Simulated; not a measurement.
The system is EuN.

```
Eu N
1.0
     0.00000    2.50700    2.50700
     2.50700    0.00000    2.50700
     2.50700    2.50700    0.00000
Eu N
1 1
Cartesian
  0.0000 0.0000 0.0000
  2.5070 2.5070 2.5070
```

Base run:

| Item | Value |
| --- | --- |
| Program | unnamed code |
| Functional | r2SCAN |
| Potentials or basis | built-in PAW |
| Cutoff | 500 eV (not typed: the program's choice for these potentials) |
| k mesh | 9 × 9 × 9 |
| Occupations | fermi-dirac, width 0.05 eV |
| Spin | non-collinear spin, ferromagnetic start, spin-orbit coupling |
| Starting moments | [[4.95, 4.95, 0.0], [0.0, 0.0, 0.0]] μB |

Its results: band gap on the k mesh none (metal or under the smearing width); pressure 1.7 GPa; net moment 5.98 μB per cell.

**Question.** The run is repeated on the same cell with these changes: spin from non-collinear spin, ferromagnetic start, spin-orbit coupling to collinear spin, ferromagnetic start; potential files from those of the base run to others of the same set; moments at the start from [4.95, 4.95, 0.0, 0.0, 0.0, 0.0] to [7.0, 0.0]. What comes out?

**Answer.** Band gap on the k mesh none (metal or under the smearing width); pressure 2.1 GPa; net moment 6.00 μB per cell; site moments Eu +6.23; N -0.45 μB.

Caveats: the magnetic or orbital state may not be the lowest; a cell with one magnetic atom can't hold antiferromagnetic order, which such compounds often take; without U or exact exchange the f levels are misplaced, which can close gaps and shift moments and volumes; the PAW data sets come from PBE, with cores solved anew for the run's functional, which leaves a small shift of forces and pressure; spin-orbit coupling is left out, which moves the levels of the heavy elements (some runs).

Wall time of the runs with 2 atoms in the input: r2SCAN band structure, 29 s; r2SCAN band structure with spin-orbit coupling, 1.9 min. They ran on 2 threads of Arm Neoverse V2. Launch command: `dft run input.yaml --threads 2 --pin off --max-ram 5632MiB --backend cpu --events-out ev --progress --plain --runs-dir out`. The times give a sense of scale, and aren't a controlled comparison. The hosts were shared with other jobs. The program was a development build.
